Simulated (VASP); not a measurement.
The system is Sc2C.

```
Sc C
1.0
     3.33284    0.00000    0.00000
    -1.66642    2.88632    0.00000
     0.00000    0.00000    5.64987
Sc C
2 1
Direct
  0.33333 0.66667 0.28244
  0.66667 0.33333 0.71756
  0.00000 0.00000 0.50000
```

The cell comes from a database or a generator and needn't be the stable form of this composition.

Program: VASP 6.6.1. Alike in all runs: no spin polarisation; cell as given; k mesh 9 × 9 × 5. Hardware: 1 thread of Intel(R) Xeon(R) 6975P-C (Granite Rapids), with other jobs on the host.

Q: Order these runs on this cell by their wall time, lowest first.
A. task single point; level LDA; potentials or basis VASP PAW LDA potentials, release 64 (Sc_sv_GW, C_GW); cutoff (eV) 550; smearing gaussian 0.05 eV
B. task optical spectrum; level r2SCAN+D4; potentials or basis VASP PAW PBE potentials, release 64 (Sc_sv, C_h); cutoff (eV) 900; smearing fermi-dirac 0.05 eV
C. task single point; level MS2; potentials or basis VASP PAW PBE potentials, release 64 (Sc_sv, C_s); cutoff (eV) 700; smearing fermi-dirac 0.05 eV; other keys ENCUT = 700

A: A (35 s), C (240 s), B (580 s).

Caveats: spectra need much finer meshes, so this one isn't converged (some runs); independent-particle spectra lack excitons (some runs); the intraband (Drude) part of a metal's response may be missing (some runs).
